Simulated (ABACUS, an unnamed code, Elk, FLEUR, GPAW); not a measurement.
# Equation of state of TlI under PBEsol

Symmetry: Pm-3m, No. 221, cubic system. The conventional cell has a = 4.198 Å, b = 4.198 Å, c = 4.198 Å, α = 90.00°, β = 90.00°, γ = 90.00°. Tl (site symmetry m-3m) has 8 I at 3.64 Å as nearest neighbours. Around I (site symmetry m-3m) lie 8 Tl at 3.64 Å.

The cell was scaled at fixed shape and fractions and run with the unnamed code, all-electron LAPW, scalar-relativistic; PBEsol, k mesh 6 × 6 × 6 on the cell of 2 atoms, fermi-dirac occupations of 0.05 eV, no spin polarisation, no spin-orbit coupling. Energies are those that the program minimises, any entropy of the smearing included.

```tsv
V (Å³/atom)	energy over the lowest row (meV/atom)
34.7716	0.871
35.5115	0.000
36.2513	1.318
36.9911	4.555
37.7309	?
38.4707	15.859
39.2106	23.528
```

Task: Fit the third-order Birch-Murnaghan form, give V0, B0 and B′, and predict the energy left open.

Result: With y = (V0/V)^(2/3), E = E0 + (9 V0 B0/16) [(y - 1)³ B′ + (y - 1)² (6 - 4y)]. Least squares through the rows shown give V0 = 35.4203 Å³/atom, E0 = -0.017 meV, B0 = 23.05 GPa (1 eV/Å³ = 160.218 GPa) and B′ = 5.33, with a largest miss of 0.002 meV. At V = 37.7309 the form with these constants gives 9.472 meV; the run gave 9.473 meV an atom. Other set-ups at this level, from all their volumes (Å³/atom, GPa): ABACUS, PseudoDojo NC SR 0.4.1 PBEsol standard, plane waves: V0 35.416, B0 22.99; Elk, all-electron APW+lo, large basis: V0 35.421, B0 22.84; FLEUR, all-electron, FLAPW: V0 35.430, B0 22.95; GPAW, PAW data sets generated for this functional: V0 35.332, B0 23.24.

Wall times with 2 atoms in the input, where recorded: PBEsol equation of state in the unnamed code, 61 s on one thread. Each time covers all that its run computed. The hosts were shared with other jobs. The unnamed code was a development build.
